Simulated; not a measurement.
input.yaml

```yaml
crystal:
  lattice:
    - [4.256202075, 0.0, 0.0]
    - [0.0, 4.256202075, 0.0]
    - [0.0, 0.0, 4.256202075]
  atoms:
    - { symbol: Ca, position: [0.0, 0.0, 0.0] }
    - { symbol: Zn, position: [0.5, 0.5, 0.0] }
    - { symbol: Zn, position: [0.5, 0.0, 0.5] }
    - { symbol: Zn, position: [0.0, 0.5, 0.5] }
basis:
  ecutwfc: 420
kpoints:
  mp_grid: { grid: [10, 10, 10] }
hamiltonian:
  xc: lda
scf:
  occupations: { method: gaussian, width: 0.1 }
output:
  forces: true
  stress: true
  eigenvalues: true
```

It can be run as
```bash
dft run input.yaml --threads 1 --pin off --backend cpu --events-out ev --progress --plain --runs-dir out  # memory cap (--max-ram) not shown
```

Level of theory: DFT LDA, scalar-relativistic, plane waves, PAW.

Part of what the program printed, abridged (final results; tables in files aren't shown):

```
SCF 1 converged in 7 iterations: F = -11511.587327 eV  dr2 = 3.99e-8
SCF converged after 7 iterations
Free energy (F): -11511.587327 eV
Harris-Foulkes:  -11511.587327 eV  (|F-HF|=1.26e-8)
Internal energy: -11511.580289 eV  (E = F + TS)
E sigma→0 (E₀):  -11511.583808 eV
Entropy (-TS):   -0.007038 eV (-1.760 meV/atom)
Fermi energy:    8.665840 eV
--- Per-component energies (eV) ---
  E_band       = -48.743944
  E_kinetic    = 672.778884
  E_local      = -5674.953757  (includes V_loc(G=0)·N_el)
  E_nonlocal   = 1906.871903
  E_hartree    = 2310.864873
  E_xc         = -542.406591
  E_vxc        = -331.026041  (∫ρ·V_xc dr)
  E_paw        = -6075.435567  (= ΣΔE_a)
  E_vpaw       = -1244.151469  (= ΣTr[D̂ρ^β])
  E_aug_tail   = -0.001025  (compensation charges beyond the density's cutoff)
  E_ewald      = -4114.253598
  E_core_change = 4.954590  (= ΣΔE_core)
  E_smearing   = -0.007038  (= −TS)
--- Forces (eV/Å), atoms counted from 1 ---
  atom   1  Ca     0.00000000     0.00000000     0.00000000
  atom   2  Zn     0.00000000     0.00000000     0.00000000
  atom   3  Zn     0.00000000     0.00000000     0.00000000
  atom   4  Zn     0.00000000     0.00000000     0.00000000
--- Stress (GPa, compression-positive) ---
       -3.241143       0.000000       0.000000
        0.000000      -3.241143       0.000000
        0.000000       0.000000      -3.241143
  P = ⅓ Tr σ = -3.2411 GPa (-32.411 kbar)
--- Band table (eV; the first three rows and the last of 56) ---
  k-point 0: bands = ["-31.4835", "-12.8006", "-12.8006", "-12.8006", "0.5732", "1.1905", "1.2013", "1.2013", "1.2013", "1.2289", "1.2289", "1.5836", "1.5836", "1.5836", "1.7904", "1.7904", "1.8568", "1.9517", "1.9517", "1.9517", "8.0300", "8.0300", "8.9232", "8.9232", "8.9232", "12.5954", "12.5954", "12.5954"]
  k-point 1: bands = ["-31.4833", "-12.8060", "-12.8004", "-12.8004", "0.6595", "1.2077", "1.2081", "1.2148", "1.2148", "1.2382", "1.2463", "1.5778", "1.5859", "1.5859", "1.7813", "1.7908", "1.8478", "1.9298", "1.9298", "1.9517", "7.2331", "8.0911", "8.9521", "8.9521", "9.5709", "12.4816", "12.4816", "12.6021"]
  k-point 2: bands = ["-31.4827", "-12.8199", "-12.7998", "-12.7998", "0.9007", "1.2254", "1.2486", "1.2543", "1.2543", "1.2840", "1.2948", "1.5615", "1.5915", "1.5915", "1.7586", "1.7908", "1.8227", "1.8688", "1.8688", "1.9518", "6.0756", "8.2764", "9.0221", "9.0221", "10.3716", "12.2773", "12.2773", "12.5120"]
  k-point 55: bands = ["-31.4775", "-12.8374", "-12.8374", "-12.8374", "1.2036", "1.2036", "1.2036", "1.2043", "1.4446", "1.4446", "1.4446", "1.6433", "1.6433", "1.6535", "1.6535", "1.6535", "1.8899", "1.8899", "1.8899", "5.9441", "5.9441", "5.9441", "6.6541", "7.7384", "7.7384", "7.7384", "12.9388", "13.3568"]
```

The run converged.

The LDA single point behind this (4 atoms in its input) needed 5.8 s (wall time) on one thread (processor not recorded). The program was a development build.
